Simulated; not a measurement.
## BaBr2, vacancy hop by nudged elastic band

Run with:

```bash
dft run input.yaml --threads 4 --pin off --max-ram 8192MiB --backend cpu --events-out ev --progress --plain --runs-dir out
```

The input file (plane waves):

```yaml
crystal:
  lattice:
    - [8.192812, 0.0, 0.0]
    - [0.0, 9.812368, 0.0]
    - [0.0, 0.0, 9.819297]
  atoms:
    - { symbol: Br, position: [0.03035854, 0.12533923, 0.84092209] }
    - { symbol: Br, position: [0.4700312, 0.37444942, 0.33623018] }
    - { symbol: Br, position: [0.526627, 0.12507733, 0.66058951] }
    - { symbol: Br, position: [0.97160167, 0.37633147, 0.1593162] }
    - { symbol: Ba, position: [0.2375344, 0.12722614, 0.11542043] }
    - { symbol: Ba, position: [0.25469028, 0.37484849, 0.612249] }
    - { symbol: Ba, position: [0.74501728, 0.12556502, 0.38533542] }
    - { symbol: Ba, position: [0.75474117, 0.37700737, 0.88648647] }
    - { symbol: Br, position: [0.14372059, 0.12534639, 0.42646172] }
    - { symbol: Br, position: [0.35706718, 0.37400377, 0.92636192] }
    - { symbol: Br, position: [0.64298252, 0.12340011, 0.07218669] }
    - { symbol: Br, position: [0.85853342, 0.37506694, 0.57348696] }
    - { symbol: Br, position: [0.0293835, 0.62464259, 0.83695548] }
    - { symbol: Br, position: [0.47239102, 0.87743718, 0.33489616] }
    - { symbol: Br, position: [0.53097823, 0.62154501, 0.65810649] }
    - { symbol: Br, position: [0.97255252, 0.87482062, 0.15841376] }
    - { symbol: Ba, position: [0.24985535, 0.62476412, 0.11764693] }
    - { symbol: Ba, position: [0.25505673, 0.87522695, 0.61637898] }
    - { symbol: Ba, position: [0.74589225, 0.62616251, 0.38504802] }
    - { symbol: Ba, position: [0.75186731, 0.87449135, 0.8840794] }
    - { symbol: Br, position: [0.14335223, 0.62343287, 0.42729738] }
    - { symbol: Br, position: [0.35694748, 0.87906394, 0.92734375] }
    - { symbol: Br, position: [0.64305063, 0.6209142, 0.07381151] }
kpoints:
  mp_grid: { grid: [2, 2, 2] }
magnetization:
  spin_polarized: false
scf:
  occupations: { method: gaussian, width: 0.1 }
hamiltonian:
  pseudopotentials: { kind: paw }
  xc: pbe
basis:
  ecutwfc: 420
neb:
  images: 3
  relax_end_points: true
  climbing: true
  f_tol: 0.1
  max_iterations: 40
  order_check: false
  final_atoms:
    - { symbol: Br, position: [0.03035854, 0.12533923, 0.84092209] }
    - { symbol: Br, position: [0.4700312, 0.37444942, 0.33623018] }
    - { symbol: Br, position: [0.526627, 0.12507733, 0.66058951] }
    - { symbol: Br, position: [0.97160167, 0.37633147, 0.1593162] }
    - { symbol: Ba, position: [0.2375344, 0.12722614, 0.11542043] }
    - { symbol: Ba, position: [0.25469028, 0.37484849, 0.612249] }
    - { symbol: Ba, position: [0.74501728, 0.12556502, 0.38533542] }
    - { symbol: Ba, position: [0.75474117, 0.37700737, 0.88648647] }
    - { symbol: Br, position: [0.14372059, 0.12534639, 0.42646172] }
    - { symbol: Br, position: [0.35706718, 0.37400377, 0.92636192] }
    - { symbol: Br, position: [0.64298252, 0.12340011, 0.07218669] }
    - { symbol: Br, position: [0.85853342, 0.37506694, 0.57348696] }
    - { symbol: Br, position: [0.0293835, 0.62464259, 0.83695548] }
    - { symbol: Br, position: [0.47239102, 0.87743718, 0.33489616] }
    - { symbol: Br, position: [0.85841108, 0.87342188, 0.57193334] }
    - { symbol: Br, position: [0.97255252, 0.87482062, 0.15841376] }
    - { symbol: Ba, position: [0.24985535, 0.62476412, 0.11764693] }
    - { symbol: Ba, position: [0.25505673, 0.87522695, 0.61637898] }
    - { symbol: Ba, position: [0.74589225, 0.62616251, 0.38504802] }
    - { symbol: Ba, position: [0.75186731, 0.87449135, 0.8840794] }
    - { symbol: Br, position: [0.14335223, 0.62343287, 0.42729738] }
    - { symbol: Br, position: [0.35694748, 0.87906394, 0.92734375] }
    - { symbol: Br, position: [0.64305063, 0.6209142, 0.07381151] }
```

Origin of the cell: a database entry, scaled a little.

The cell is 1×2×1 cells of BaBr2 with one Br taken out; atom 15 (Br) hops into the empty site, 3.74 Å away before the end points are relaxed. All atoms were shaken by about 0.02 Å first.

Output (shortened):

```
Warning: neb: disabling space-group detection — the band's intermediate images generally break the endpoint symmetry, so no spatial operation reduces the k-mesh or symmetrises the density, ex […]
Pseudopotentials: kind: paw
Pseudopotential: Br, paw, valence charge 7, recommended cutoff 420 eV (normal), Br.paw
Pseudopotential: Ba, paw, valence charge 10, recommended cutoff 420 eV (normal), Ba.paw
Functional definition: PBE
  exchange = pbe_x(kappa = kappa, mu = beta*pi^2/3)
  correlation = pbe_c(beta = beta)
parallel-image band execution: 3 concurrent image workers
NEB image 0
Crystal: 23 atoms, lattice volume = 789.382 Å³
Basis set: ecut = 420 eV, 15431 PW (Γ), exchange–correlation on 120×144×144 points (8 copies of the dense FFT grid, shifted against one another)
Bands: 116, of which v1, the nominal top of the filled ones, is band 93 counted from 1 (92 counted from 0)
[… 6 lines left out …]
Initial density: superposition of atomic densities (neutral atoms: chi_scale 0, normalization atom), corrected by the library's trained network
Functional: x = pbe(κ = 0.804, μ = 0.219515), c = pbe(β = 0.066725)
SCF iter   1: F=—  HF=-89393.737206 eV  Δρ=2.76e-3  dr2=4.73e-1
SCF iter   2: F=—  HF=-89393.585855 eV  Δρ=2.25e-3  dr2=1.41e-1  defer=122
SCF iter   3: F=—  HF=-89393.633736 eV  Δρ=1.45e-3  dr2=7.18e-2  defer=122
[… 5 lines left out …]
SCF iter   9: F=—  HF=-89393.640876 eV  Δρ=4.39e-6  dr2=8.25e-7  defer=122
SCF iter  10: F=—  HF=-89393.640876 eV  Δρ=1.82e-6  dr2=1.44e-7  defer=122
SCF iter  11: F=-89393.640876 eV  HF=-89393.640876 eV  Δρ=6.83e-7  dr2=2.03e-8
NEB iter   1: max|band force component| = 2.391e0 eV/Å  barrier→ = 1.5174 eV  barrier← = 1.2995 eV  Δτ_max = 0.1994 Å  (55 SCF iters)
NEB iter   2: max|band force component| = 4.787e-1 eV/Å  barrier→ = 0.8502 eV  barrier← = 0.6323 eV  CI = image 2  Δτ_max = 0.1640 Å  (26 SCF iters)
NEB iter   3: max|band force component| = 1.762e-1 eV/Å  barrier→ = 0.7117 eV  barrier← = 0.4937 eV  CI = image 2  Δτ_max = 0.1485 Å  (25 SCF iters)
NEB iter   4: max|band force component| = 1.250e-1 eV/Å  barrier→ = 0.6797 eV  barrier← = 0.4618 eV  CI = image 2  Δτ_max = 0.0876 Å  (26 SCF iters)
NEB iter   5: max|band force component| = 5.605e-2 eV/Å  barrier→ = 0.6721 eV  barrier← = 0.4541 eV  CI = image 2  Δτ_max = 0.0275 Å  (24 SCF iters)
NEB iter   6: max|band force component| = 7.895e-2 eV/Å  barrier→ = 0.6696 eV  barrier← = 0.4516 eV  CI = image 2  Δτ_max = 0.0000 Å  (9 SCF iters)
--- NEB band (5 images, 6 band iterations, 165 SCF iterations, 58 more in tests of the images' electronic states and relaxations of end points) ---
  forward barrier  = 0.669600 eV
  backward barrier = 0.451647 eV
  lagrangian_above_aufbau_ev (what the smearing adds, to first order; not taken off the barriers): saddle image -0.018538 eV, end points -0.026015 and -0.003130 eV
  climbing image's point = of an order that was not read
  energies are F+E_penalty+E_count in eV, relative to image 0
  image     s (Å)  Δ vs image 0  max|band force component| (eV/Å)
      0    0.0000      0.000000                                 —
      1    0.9747      0.296064                          7.895e-2
  *   2    1.9729      0.669600                          2.350e-2
      3    2.9811      0.484345                          6.200e-2
      4    4.0043      0.217953                                 —
```

The converged band:

```
image  path over all atoms (Å)  ΔF (eV)  Br x     y  z (Å)
    0                     0.00    0.000  4.41  6.24   6.57
    1                     0.97    0.296  4.92  6.89   6.35
    2                     1.97    0.670  5.50  7.55   6.08
    3                     2.98    0.484  6.19  8.18   5.77
    4                     4.00    0.218  6.95  8.53   5.63
```

Highest image (2), forces in eV/Å:

```xyz
23
Lattice="8.193 0.000 0.000 0.000 9.812 0.000 0.000 0.000 9.819" Properties=species:S:1:pos:R:3:forces:R:3 pbc="T T T" image=2
Br    0.292    1.196    8.073   -0.006    0.021    0.000
Br    3.752    3.623    3.238   -0.005   -0.012   -0.009
Br    4.388    1.289    6.616    0.002    0.001    0.008
Br    7.989    3.678    1.697   -0.003    0.006    0.004
Ba    2.035    1.242    1.236    0.005    0.012    0.001
Ba    1.954    3.607    6.048   -0.006    0.001   -0.002
Ba    6.037    1.111    3.810    0.004   -0.010    0.002
Ba    6.250    3.651    8.626    0.001   -0.004   -0.015
Br    1.023    1.028    4.346    0.003   -0.001    0.004
Br    2.945    3.708    9.066    0.002   -0.004   -0.001
Br    5.295    1.331    0.747   -0.003    0.001    0.003
Br    6.908    3.721    5.543    0.002   -0.010    0.002
Br    0.313    6.203    8.118    0.005    0.004    0.009
Br    3.792    8.590    3.046   -0.002    0.005   -0.001
Br    5.501    7.548    6.080   -0.017    0.006    0.019
Br    7.927    8.565    1.825   -0.013   -0.001    0.008
Ba    2.016    6.137    1.201   -0.003    0.007    0.001
Ba    2.353    8.527    6.103    0.018   -0.021   -0.012
Ba    6.181    6.006    3.441    0.012   -0.001   -0.010
Ba    6.322    8.713    8.835    0.006   -0.001   -0.010
Br    1.133    6.204    4.323    0.007    0.001    0.004
Br    2.999    8.617    9.171   -0.003    0.000   -0.003
Br    5.240    6.113    0.478   -0.003   -0.001   -0.004
```

Barrier of this path: 0.67 eV forwards, 0.45 eV backwards, after 6 band iterations.

Caveats: no moments, though an odd count or open d shells may carry them; the k mesh is coarse if the cell is a metal; a small cell with a neutral vacancy and no spin, whose shape can make like sites unlike; the cell is held at a rescaled volume, and strain moves barriers; the hop was drawn among near neighbours and need not be the easiest path; few images and a loose tolerance, and neither the top nor the ends were tested for their order.

It ran for 6.2 min on 4 threads of Arm Neoverse V2, with other jobs on the host, peak memory 3.8 GiB, from the program's own first density.
